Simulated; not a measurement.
Ba2ZnBi2: competing structures

All numbers below come from DFT PBE, scalar-relativistic, plane waves, PAW. All cells share a 420 eV cutoff and Γ-centred k meshes spaced at most 0.3 Å⁻¹ (0.19 for metals, 2π included).

Temperature and zero-point effects are left out. Only the structures computed here compete, so a lower one can exist. Spin–orbit coupling is left out. No run is spin-polarised.

```
#                               started from       space group  atoms  V (Å³/atom)  ΔE (meV/atom)  gap on mesh (eV)
1                              database cell     Ibam (No. 72)     10         38.6              0              0.15
2                     ThCr2Si2 type, changed  I4/mmm (No. 139)      5         66.0            296              0.99
3  sites of a reported Rb2PdC2 cell, changed   P-3m1 (No. 164)      5         55.6            402              0.15
```

The lowest structure: Space group Ibam (No. 72), orthorhombic, a = 7.383 Å, b = 14.530 Å, c = 7.189 Å. Ba has 2 Zn at 3.41 Å and 6 Bi at 3.65–3.71 Å; Zn is coordinated by 4 Bi at 2.89 Å, 4 Ba at 3.41 Å and 2 Zn at 3.59 Å; Bi has 2 Zn at 2.89 Å. Its energy against the elements is -0.773 eV/atom. The zero of energy is the lowest elemental structures computed at the same level; no fitted shifts are applied.

```xyz
10
Lattice="-3.6913 7.2652 3.5947 3.6913 -7.2652 3.5947 3.6913 7.2652 -3.5947" Properties=species:S:1:pos:R:3 pbc="T T T"
Ba    1.5445    1.9502    3.5947
Ba    2.1467    5.3150    0.0000
Ba    5.8380    1.9502    0.0000
Ba   -2.1467    5.3150    3.5947
Zn    3.6913    0.0000    1.7974
Zn    0.0000    7.2652    1.7974
Bi    1.5479    5.6137    3.5947
Bi    2.1434    1.6515    0.0000
Bi    2.1434   -1.6515    3.5947
Bi    1.5479    8.9167    0.0000
```

The second: Space group I4/mmm (No. 139), tetragonal, a = 6.864 Å, c = 14.011 Å. Around Ba lie 4 Bi at 3.55 Å; around Zn lie 2 Bi at 2.60 Å; around Bi lie 1 Zn at 2.60 Å.

Run times: 9 of the runs behind this took 3.5 s to 11 min of wall time each (median 53 s), on 1 to 2 threads of various AMD EPYC, Arm Neoverse and Intel Xeon processors (where recorded). Launch command of the longest: `dft run input.yaml --threads 1 --pin off --max-ram 2560MiB --backend cpu --events-out ev --progress --plain --runs-dir out`. Some hosts were shared with other jobs. The program was a development build.
